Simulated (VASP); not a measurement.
# Bi2Se in VASP: relaxation of the atoms with PBE

Aim: the relaxation of the atoms of Bi2Se with PBE.

Everything below comes from runs of VASP 6.6.1. Logs are shortened: lines on timing, memory, paths and dates and some standing lists are left out, and cuts for length are marked.

## 1. Starting point

The cell holds a slab with vacuum, 6 atoms: a = 4.255 Å, b = 4.255 Å, c = 34.498 Å, α = 90.00°, β = 90.00°, γ = 87.16°.

## 2. Relaxation of the atoms, PBE

The input, INCAR:

```
PREC = Accurate ; ENCUT = 520
EDIFF = 1E-6 ; ISMEAR = -1
SIGMA = 0.05 ; LREAL = F
LASPH = T ; NELM = 60
ALGO = Fast ; ISIF = 2
LWAVE = F ; LCHARG = F
LDIPOL = T ; IDIPOL = 3
DIPOL = 0.5 0.5 0.500 ; GGA = PE
IBRION = 2 ; NSW = 40
EDIFFG = -0.01
```

The input, KPOINTS:

```
Automatic mesh
0
Gamma
  5 5 1
```

The input, POSCAR:

```
Bi2Se
1.0
    4.2553693368      0.0000000000      0.0000000000
    0.2110064524      4.2501346413      0.0000000000
    0.0000000000      0.0000000000     34.4981279000
Bi Se
4 2
Selective dynamics
Direct
    0.3035169926      0.3035169926      0.2174031015  F F F
    0.0214351598      0.0214351598      0.4508325189  F F F
    0.4659930687      0.4659930687      0.5491674811  T T T
    0.1839112359      0.1839112359      0.7825968985  T T T
    0.4968376873      0.4968376873      0.4677856787  F F F
    0.9905905412      0.9905905412      0.5322143213  T T T
```

Potentials or basis: VASP PAW PBE potentials, release 64 (Bi_d, Se).

Started as:

```bash
$ cat potpaw_PBE.64/Bi_d/POTCAR potpaw_PBE.64/Se/POTCAR > POTCAR
$ mpirun -np 1 vasp_std > vasp.out
```

OUTCAR:

```text
PREC = Accurate
   ENCUT = 520
   EDIFF = 1E-6
   ISMEAR = -1
   LREAL = F
   LASPH = T
   NELM = 60
   ISIF = 2
   GGA = PE
   IBRION = 2
   NSW = 40
   EDIFFG = -0.01

 ion  position               nearest neighbor table
   1  0.304  0.304  0.217-
   2  0.021  0.021  0.451-   6 2.81   5 2.99   5 3.00   5 3.00   5 3.29
   3  0.466  0.466  0.549-   5 2.81   6 2.99   6 3.00   6 3.00   6 3.29
   4  0.184  0.184  0.783-
   5  0.497  0.497  0.468-   3 2.81   2 2.99   2 3.00   2 3.00   2 3.29
   6  0.991  0.991  0.532-   2 2.81   3 2.99   3 3.00   3 3.00   3 3.29

  LATTYP: Found a base centered orthorhombic cell.
 ALAT       =     5.8669000000
 B/A-ratio  =     1.0508786582
 C/A-ratio  =     5.8801288415

  Lattice vectors:

 A1 = (  -0.2110064524,  -4.2501346413,   0.0000000000)
 A2 = (   4.2553693368,   0.0000000000,   0.0000000000)
 A3 = (   0.0000000000,   0.0000000000,  34.4981279000)

Analysis of symmetry for initial positions (statically):
=====================================================================
 Subroutine PRICEL returns:
 Original cell was already a primitive cell.

 Routine SETGRP: Setting up the symmetry group for a
 base centered orthorhombic supercell.

 Subroutine GETGRP returns: Found  4 space group operations
 (whereof  2 operations were pure point group operations)
 out of a pool of  8 trial point group operations.

The static configuration has the point symmetry C_1h.
 The point group associated with its full space group is C_2h.

Analysis of symmetry for dynamics (positions and initial velocities):
=====================================================================
 Subroutine PRICEL returns:
 Original cell was already a primitive cell.

 Routine SETGRP: Setting up the symmetry group for a
 base centered orthorhombic supercell.

 Subroutine GETGRP returns: Found  4 space group operations
 (whereof  2 operations were pure point group operations)
 out of a pool of  8 trial point group operations.

The dynamic configuration has the point symmetry C_1h.
 The point group associated with its full space group is C_2h.

Analysis of constrained symmetry for selective dynamics:
=====================================================================
 Subroutine PRICEL returns:
 Original cell was already a primitive cell.

 Routine SETGRP: Setting up the symmetry group for a
 base centered orthorhombic supercell.

 Subroutine GETGRP returns: Found  2 space group operations
 (whereof  2 operations were pure point group operations)
 out of a pool of  8 trial point group operations.

The constrained configuration has the point symmetry C_1h.

 Subroutine INISYM returns: Found  2 space group operations
 (whereof  2 operations are pure point group operations),
 and found     1 'primitive' translations

----------------------------------------------------------------------------------------

                                     Primitive cell

  volume of cell :     623.9294

  direct lattice vectors                    reciprocal lattice vectors
     4.255369337  0.000000000  0.000000000     0.234997228 -0.011666908  0.000000000
     0.211006452  4.250134641  0.000000000     0.000000000  0.235286664  0.000000000
     0.000000000  0.000000000 34.498127900     0.000000000  0.000000000  0.028987080

  length of vectors
     4.255369337  4.255369337 34.498127900     0.235286664  0.235286664  0.028987080

  position of ions in fractional coordinates (direct lattice)
     0.303516993  0.303516993  0.217403101
     0.021435160  0.021435160  0.450832519
     0.465993069  0.465993069  0.549167481
     0.183911236  0.183911236  0.782596899
     0.496837687  0.496837687  0.467785679
     0.990590541  0.990590541  0.532214321

  ion indices of the primitive-cell ions
   primitive index   ion index
                 1           1
                 2           2
                 3           3
                 4           4
[... 35 lines left out ...]
  0.400000  0.200000  0.000000      4.000000
 -0.400000  0.200000  0.000000      4.000000
 -0.200000  0.200000  0.000000      2.000000
  0.400000  0.400000  0.000000      2.000000
 -0.400000  0.400000  0.000000      2.000000
   k-points           NKPTS =      9   k-points in BZ     NKDIM =      9   number of bands    NBANDS=     43
   number of dos      NEDOS =    301   number of ions     NIONS =      6
   total plane-waves  NPLWV = 276480
   dimension x,y,z NGX =    32 NGY =   32 NGZ =  270
   dimension x,y,z NGXF=    64 NGYF=   64 NGZF=  540
   ions per type =               4   2
   NGX,Y,Z   is equivalent  to a cutoff of  12.50, 12.50, 13.01 a.u.
   NGXF,Y,Z  is equivalent  to a cutoff of  25.00, 25.00, 26.02 a.u.
 SYSTEM =  unknown system
   PREC   = accura    normal or accurate (medium, high low for compatibility)
   ISTART =      0    job   : 0-new  1-cont  2-samecut
   ICHARG =      2    charge: 1-file 2-atom 10-const
   ISPIN  =      1    spin polarized calculation?
   LNONCOLLINEAR =      F non collinear calculations
   LSORBIT =      F    spin-orbit coupling
   LASPH  =      T    aspherical Exc in radial PAW
   ENCUT  =  520.0 eV  38.22 Ry    6.18 a.u.   7.91  7.91 64.14*2*pi/ulx,y,z
   NELM   =     60;   NELMIN=  2; NELMDL= -5     # of ELM steps
   EDIFF  = 0.1E-05   stopping-criterion for ELM
   LREAL  =      F    real-space projection
   EDIFFG = -.1E-01   stopping-criterion for IOM
   NSW    =     40    number of steps for IOM
   IBRION =      2    ionic relax: 0-MD 1-quasi-New 2-CG
   NFREE  =      1    steps in history (QN), initial steepest desc. (CG)
   ISIF   =      2    stress and relaxation
   ISYM   =      2    0-nonsym 1-usesym 2-fastsym
   POTIM  = 0.5000    time-step for ionic-motion
   TEBEG  =    0.0;   TEEND  =   0.0 temperature during run
   PSTRESS=    0.0 pullay stress
   NELECT =      72.0000    total number of electrons
   NUPDOWN=      -1.0000    fix difference up-down
   EMIN   =  10.00;   EMAX   =-10.00  energy-range for DOS
   EFERMI =   0.00;   METHOD = LEGACY
   ISMEAR =    -1;   SIGMA  =   0.05  broadening in eV -4-tet -1-fermi 0-gaus
   EFERMI_NEDOS =   21; number of points for ismear=-14 and -15
   IALGO  =     68    algorithm
   IMIX   =      4    mixing-type and parameters
     AMIX     =   0.40;   BMIX     =  1.00
     AMIX_MAG =   1.60;   BMIX_MAG =  1.00
  volume/ion in A,a.u.               =     103.99       701.75
  Fermi-wavevector in a.u.,A,eV,Ry     =   0.797028  1.506165  8.643161  0.635254
  Thomas-Fermi vector in A             =   1.903666
   LORBIT       =      0    0 simple, 1 ext, 2 COOP (PROOUT), +10 PAW based schemes
   GGA     = PE    functional components
   LHFCALC =     F    Hartree Fock is set to
   AEXX    =    0.0000 exact exchange contribution
   IVDW    =     0    specifies the selected vdW correction
   LEPSILON=     F    determine dielectric tensor
   LRPA    =     F    only Hartree local field effects (RPA)
 conjugate gradient relaxation of ions
 non-spin polarized calculation
 RMM-DIIS sequential band-by-band and
  energy-cutoff  :      520.00
  volume of cell :      623.93
 maximum number of plane-waves:     16869
   NGX = 15   NGY = 15   NGZ =129

--------------------------------------- Ionic step        1  -------------------------------------------

 number of electron      71.9999991 magnetization

 Free energy of the ion-electron system (eV)
  ---------------------------------------------------
  ext. energy  EPLUGINS =         0.00000000
  ---------------------------------------------------
  free energy    TOTEN  =       -18.30476287 eV

  energy without entropy =      -18.19590347  energy(sigma->0) =      -18.25033317

------------------------ aborting loop because EDIFF is reached ----------------------------------------

  FORCE on cell =-STRESS in cart. coord.  units (eV):
  Direction    XX          YY          ZZ          XY          YZ          ZX
  --------------------------------------------------------------------------------------
  -------------------------------------------------------------------------------------
  Total       -6.4202457     -6.2256197      1.6427951     -1.9600980      0.1562886      0.1642407
  in kB      -16.4864350    -15.9866584      4.2185044     -5.0333009      0.4013307      0.4217507
  external PRESSURE =      -9.4181964 kB  Pullay stress =       0.0000000 kB
[... 101 lines left out ...]
  FREE ENERGIE OF THE ION-ELECTRON SYSTEM (eV)
  ---------------------------------------------------
  free  energy   TOTEN  =       -18.3656609189 eV

  energy  without entropy=      -18.2574958103  energy(sigma->0) =      -18.31157836

[... ionic steps 4 to 16 ...]

--------------------------------------- Ionic step       17  -------------------------------------------

 number of electron      71.9999988 magnetization

------------------------ aborting loop because EDIFF is reached ----------------------------------------
[... 69 lines left out ...]
  FREE ENERGIE OF THE ION-ELECTRON SYSTEM (eV)
  ---------------------------------------------------
  free  energy   TOTEN  =       -18.3900238725 eV

  energy  without entropy=      -18.2830004117  energy(sigma->0) =      -18.33651214

 dipolmoment           0.000000      0.000000     -0.004573 electrons x Angstroem

--------------------------------------- Ionic step       19  -------------------------------------------

 number of electron      71.9999987 magnetization

 dipolmoment           0.000000      0.000000      0.000130 electrons x Angstroem

 Free energy of the ion-electron system (eV)
  ---------------------------------------------------
  ext. energy  EPLUGINS =         0.00000000
  ---------------------------------------------------
  free energy    TOTEN  =       -18.39005492 eV

  energy without entropy =      -18.28305510  energy(sigma->0) =      -18.33655501

 E-fermi :  -1.3423     XC(G=0):  -4.1415

 val. band max:       -1.3593580548   @ k =   0.2000   0.0000   0.0000
 cond. band min:      -1.3308983052   @ k =   0.4000   0.0000   0.0000
 fundamental gap:      0.0284597495
 Fermi energy:        -1.3423397352

 k-point     1 :       0.0000    0.0000    0.0000
  band No.  band energies     occupation
      1     -24.9802      2.00000
      2     -24.9706      2.00000
      3     -24.9406      2.00000
      4     -24.9313      2.00000
      5     -24.9183      2.00000
      6     -24.9084      2.00000
[... 403 lines left out ...]
     42       1.2093      0.00000
     43       1.4048      0.00000

------------------------ aborting loop because EDIFF is reached ----------------------------------------

 vacuum level on the upper side and lower side of the slab       (xc-potential included)        -0.102        -0.108

  FORCE on cell =-STRESS in cart. coord.  units (eV):
  Direction    XX          YY          ZZ          XY          YZ          ZX
  --------------------------------------------------------------------------------------
  -------------------------------------------------------------------------------------
  Total       -6.9838692     -6.8148632     -0.2993468     -1.7020768     -0.0370133     -0.0388965
  in kB      -17.9337538    -17.4997662     -0.7686872     -4.3707329     -0.0950459     -0.0998817
  external PRESSURE =     -12.0674024 kB  Pullay stress =       0.0000000 kB
[... 21 lines left out ...]
  FREE ENERGIE OF THE ION-ELECTRON SYSTEM (eV)
  ---------------------------------------------------
  free  energy   TOTEN  =       -18.3900549192 eV

  energy  without entropy=      -18.2830551047  energy(sigma->0) =      -18.33655501

 reached required accuracy - stopping structural energy minimisation

 vacuum level on the upper side and lower side of the slab         3.371         3.365
```

Run time: 65 min. Hardware: 1 thread of AMD EPYC 7R43 (Zen 3), shared host; peak memory 0.71 GiB.

Results:

* Free energy: -18.3901 eV
* Energy gained by relaxing: 14.2 meV/atom
* Ionic steps: 19
* Band gap on the k mesh: none (metal or under the smearing width)

Step by step:
| step | energy change (eV) | largest force (eV/Å) | pressure (GPa) |
| --- | --- | --- | --- |
| 1 | 0.0000 | 0.7042 | -0.94 |
| 2 | -0.0217 | 0.6554 | -0.98 |
| 3 | -0.0609 | 0.5199 | -1.07 |
| 4 | -0.0550 | 0.3117 | -1.20 |
| 5 | -0.0685 | 0.3993 | -1.14 |
| 6 | -0.0691 | 0.4287 | -1.12 |
| 7 | -0.0734 | 0.3883 | -1.16 |
| 8 | -0.0775 | 0.3219 | -1.23 |
| 9 | -0.0776 | 0.3161 | -1.25 |
| 10 | -0.0791 | 0.3165 | -1.24 |
| 11 | -0.0813 | 0.3227 | -1.21 |
| 12 | -0.0826 | 0.3223 | -1.21 |
| 13 | -0.0839 | 0.3330 | -1.22 |
| 14 | -0.0851 | 0.3518 | -1.23 |
| 15 | -0.0851 | 0.3526 | -1.23 |
| 16 | -0.0853 | 0.3417 | -1.21 |
| 17 | -0.0853 | 0.3424 | -1.21 |
| 18 | -0.0853 | 0.3418 | -1.21 |
| 19 | -0.0853 | 0.3435 | -1.21 |

Final structure:
```cif
data_structure
_symmetry_space_group_name_H-M 'P 1'
_symmetry_Int_Tables_number 1
_cell_length_a 4.2554
_cell_length_b 4.2554
_cell_length_c 34.4981
_cell_angle_alpha 90.000
_cell_angle_beta 90.000
_cell_angle_gamma 87.158
_cell_volume 623.93
loop_
_atom_site_label
_atom_site_type_symbol
_atom_site_fract_x
_atom_site_fract_y
_atom_site_fract_z
_atom_site_occupancy
Bi1 Bi 0.30352 0.30352 0.21740 1
Bi2 Bi 0.02144 0.02144 0.45083 1
Bi3 Bi 0.48969 0.48969 0.55119 1
Bi4 Bi 0.18483 0.18483 0.78215 1
Se1 Se 0.49684 0.49684 0.46779 1
Se2 Se 0.02279 0.02279 0.53886 1
```

Caveat: spin-orbit coupling is left out, which moves the levels of the heavy elements; without dispersion, layers of such crystals drift apart on relaxing, which shifts levels and gaps; volumes and pressures include the vacuum.
